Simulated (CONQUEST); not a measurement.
The system is Al2HgS4.

```
CELL_PARAMETERS angstrom
5.48800 0.00000 0.00000
0.00000 5.48800 0.00000
0.00000 0.00000 10.26000
ATOMIC_POSITIONS crystal
Hg 0.00000 0.00000 0.00000
Hg 0.50000 0.50000 0.50000
S 0.24000 0.78000 0.36300
S 0.74000 0.28000 0.86300
S 0.22000 0.24000 0.63700
S 0.72000 0.74000 0.13700
S 0.26000 0.72000 0.86300
S 0.76000 0.22000 0.36300
S 0.28000 0.26000 0.13700
S 0.78000 0.76000 0.63700
Al 0.00000 0.50000 0.25000
Al 0.50000 0.00000 0.75000
Al 0.00000 0.00000 0.50000
Al 0.50000 0.50000 0.00000
```

| Item | Value |
| --- | --- |
| Program | CONQUEST 1.3 |
| Task | single point |
| Functional | PBE |
| Potentials or basis | PseudoDojo NC PBE, DZP, grid cutoff 120 Ha |
| k mesh | 5 × 5 × 3 |
| Occupations | fermi-dirac, width 0.05 eV |
| Spin | no spin polarisation |

On this cell: pressure 1.8 GPa; largest force 0.737 eV/Å; band gap on the k mesh 2.29 eV.

The same run follows on a disturbed copy (atoms moved at random, drawn with an rms of 0.05 Å):

```
CELL_PARAMETERS angstrom
5.48800 0.00000 0.00000
0.00000 5.48800 0.00000
0.00000 0.00000 10.26000
ATOMIC_POSITIONS crystal
Hg 0.49842 0.50134 0.49747
Hg 0.99842 0.00134 0.99747
S 0.23336 0.78476 0.36019
S 0.73336 0.28476 0.86019
S 0.21422 0.24170 0.63874
S 0.71422 0.74170 0.13874
S 0.25774 0.72041 0.86134
S 0.75774 0.22041 0.36134
S 0.28035 0.26459 0.13515
S 0.78035 0.76459 0.63515
Al 0.49650 0.00216 0.74943
Al 0.99650 0.50216 0.24943
Al 0.01362 0.99773 0.49472
Al 0.51362 0.49773 0.99472
```

Q: What changes?

A: The energy moves by +6.6 meV/atom; pressure 1.8 GPa; largest force 1.435 eV/Å; band gap on the k mesh 2.18 eV.

Forces on the atoms (eV/Å):
```
Hg   0.017  0.013  0.186
Hg   0.017  0.013  0.186
S    0.313 -0.650 -0.969
S    0.313 -0.650 -0.969
S    0.227 -0.371  0.218
S    0.227 -0.371  0.218
S    0.678  0.045 -0.406
S    0.678  0.045 -0.406
S   -0.179  0.554  0.362
S   -0.179  0.554  0.362
Al  -0.018 -0.161 -0.196
Al  -0.018 -0.161 -0.196
Al  -1.038  0.577  0.806
Al  -1.038  0.577  0.806
```

Stress tensor (GPa, compression positive):
```
 1.43 -0.64 -0.40
-0.64  1.51  1.04
-0.40  1.04  2.33
```

Caveats: the box holds several primitive cells, so bands are folded and the points are those of the box's own zone; spin-orbit coupling is left out, which moves the levels of the heavy elements; an odd mesh through Γ misses points on the zone boundary, where band edges often lie; the basis of atomic orbitals isn't converged, which shifts pressures, moduli and gaps.

Of two timed runs behind this (PBE single point), the shorter took 2.3 min of wall time and the longer 2.7 min, on one thread of Intel Xeon Platinum 8488C (Sapphire Rapids). Launch command: `OMP_NUM_THREADS=1 Conquest`. The hosts were shared with other jobs, which can slow a run.
